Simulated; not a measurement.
# SnS2 (Berndtite-2T): convergence with k mesh

The system is SnS2 (Berndtite-2T).

```
Sn S
1.0
     3.63900    0.00000    0.00000
    -1.81950    3.15147    0.00000
     0.00000    0.00000    5.86800
Sn S
1 2
Cartesian
  0.0000 0.0000 0.0000
  1.8195 1.0505 4.4010
  0.0000 2.1010 1.4670
```

* Program: an electronic-structure code
* Task: convergence study
* Functional: PBE
* Potentials or basis: built-in PAW
* Cutoff: 420 eV (not typed: the program's choice for these potentials)
* k mesh: 3 × 3 × 2
* Occupations: fermi-dirac, width 0.05 eV
* Spin: no spin polarisation

These are the settings of the first run; the series varies k mesh, with any setting tied to it.

Hardware: 2 threads of Arm Neoverse V2 (shared host).

Question: The values tried are 3 × 3 × 2, 4 × 4 × 2, 5 × 5 × 3, 6 × 6 × 4, 8 × 8 × 4, 10 × 10 × 5, 12 × 12 × 6, 14 × 14 × 8, loosest first. From which on does the largest force stay within 0.005 eV/Å of the tightest run that finished?

Answer: From 8 × 8 × 4 on.

| k mesh | energy less the tightest run, at zero smearing (meV/atom) | pressure (GPa) | largest force (eV/Å) | gap on the mesh (eV) | SCF cycles | CPU time (s) | peak memory (GiB) |
| --- | --- | --- | --- | --- | --- | --- | --- |
| 3 × 3 × 2 | 105.63 | 5.43 | 0.162 | 1.892 | 6 | 0.66 | 0.28 |
| 4 × 4 × 2 | 22.50 | 4.56 | 0.220 | 1.500 | 6 | 0.78 | 0.28 |
| 5 × 5 × 3 | 7.59 | 4.39 | 0.222 | 1.462 | 7 | 0.98 | 0.29 |
| 6 × 6 × 4 | 1.99 | 4.32 | 0.244 | 1.467 | 7 | 1.5 | 0.31 |
| 8 × 8 × 4 | 0.23 | 4.29 | 0.249 | 1.467 | 7 | 2 | 0.33 |
| 10 × 10 × 5 | 0.03 | 4.29 | 0.249 | 1.462 | 7 | 3.2 | 0.34 |
| 12 × 12 × 6 | 0.01 | 4.29 | 0.249 | 1.424 | 7 | 5.2 | 0.38 |
| 14 × 14 × 8 | 0.00 | 4.29 | 0.249 | 1.425 | 7 | 8.5 | 0.42 |

Against the tightest run, the energy stays within 1 meV/atom from 8 × 8 × 4 on; the pressure stays within 0.1 GPa from 5 × 5 × 3 on; the gap on the mesh stays within 0.01 eV from 12 × 12 × 6 on. Meshes of other sizes hit other points, so gaps and Fermi surfaces needn't settle smoothly. The tightest run that finished is the yardstick and may itself not be fully converged.

Caveat, for the tightest run too: spin-orbit coupling is left out, which moves the levels of the heavy elements; this functional lacks dispersion, which binds the layers, so the pressure and a relaxed spacing across them are unreliable.
